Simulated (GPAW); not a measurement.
Runs of GPAW 26.7.0 on CsI. The structure is cubic, space group Fm-3m (No. 225). The conventional cell has a = 7.810 Å, b = 7.810 Å, c = 7.810 Å, α = 90.00°, β = 90.00°, γ = 90.00°. Cs (site symmetry m-3m) is surrounded by 6 I at 3.91 Å. I (site symmetry m-3m) has 6 Cs at 3.91 Å as nearest neighbours. The cell comes from a database or a generator and needn't be the stable form of this composition.

| task | level | smearing | k mesh for the Wannier functions | wannier start | wannier functional | wannier space | wannier code | gap on the mesh (eV) | pressure (GPa) |
| --- | --- | --- | --- | --- | --- | --- | --- | --- | --- |
| single point | PBEsol+D3(BJ) | fermi-dirac 0.02 eV | - | - | - | - | - | 3.79 | -1.2 |
| electron localisation function | LDA | fermi-dirac 0.05 eV | - | - | - | - | - | 3.54 | -1.3 |
| single point | PBEsol | gaussian 0.05 eV | - | - | - | - | - | 3.79 | (a) |
| Wannier functions | LDA | fermi-dirac 0.05 eV | 4 × 4 × 4 | orbitals | var | filled bands | ASE | 3.54 | -1.3 |

Alike in all rows: potentials or basis PAW data sets generated in the run's folder for this functional, pw; no spin polarisation; cell as given; k mesh 6 × 6 × 6; cutoff (eV) 600.

**Question.** Estimate the missing entries.

**Answer.** (a) -0.5.

Caveats: spin-orbit coupling is left out, which moves the levels of the heavy elements.

A k mesh can miss the band edges, and the runs leave out spin-orbit coupling on Cs, I.

Runs at the PBE level aren't shown here.

Cost: 4 timed runs behind this (inputs of 2 atoms) took 15 s to 2.4 min of wall time each, on one thread of Arm Neoverse V2 or Intel Xeon Platinum 8259CL (Skylake/Cascade Lake). Among them: PBEsol+D3(BJ) single point, 25 s; PBEsol single point, 26 s. The times give a sense of scale, and aren't a controlled comparison. The hosts were shared with other jobs, which can slow a run.
